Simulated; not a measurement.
## YCu5: pressure against volume

YCu5, P6/mmm, a = 5.054 Å, c = 4.082 Å. The structure is a COD entry; whether it is the stable form wasn't checked. The program: PBE, PAW, 420 eV, Γ-centred 9×9×10 mesh on 6 atoms, Gaussian smearing 0.10 eV; no spin polarisation. Shape and atoms are relaxed at each volume; pressure is positive in compression.

```
V (Å³/atom) P (GPa)
     13.240        ?
     13.691    12.81
     14.143     7.79
     14.594     3.56
     15.045    -0.01
     15.497    -3.03
     15.948    -5.57
     16.550    -8.35
```

Q: Take V0 = 15.045 Å³/atom, count pressures from its P0 = -0.01 GPa, fit the third-order Birch–Murnaghan form to the other rows, and predict the missing pressure.

A: With the Eulerian strain f = ½[(V0/V)^(2/3) − 1] and y = (P − P0)/[3f(1 + 2f)^(5/2)], the form is the line y = B0 + 1.5 B0 (B0′ − 4) f. Rows (f, y): 0.03244, 112.6; 0.02104, 111.5; 0.01025, 110.4; -0.00977, 108.2; -0.01906, 107.2; -0.03079, 105.8. Means f = 0.0006850, y = 109.28; Σ(Δf)² = 0.003004, ΣΔfΔy = 0.3232; the slope is their ratio. y = 109.2 + 107.6 f GPa, so B0 = 109.2 GPa and B0′ = 4 + 2 × (107.6)/(3 × 109.2) = 4.66. At V = 13.240, f = 0.04447, y = 113.98 and P = 18.81 GPa. The run gave 18.78 GPa, so the fit is 0.03 GPa too high, a small miss on the scale of the series.

Cost: 8 runs of about 6.8 core-minutes in all, on Intel Xeon 6975P-C (Granite Rapids) (shared hosts).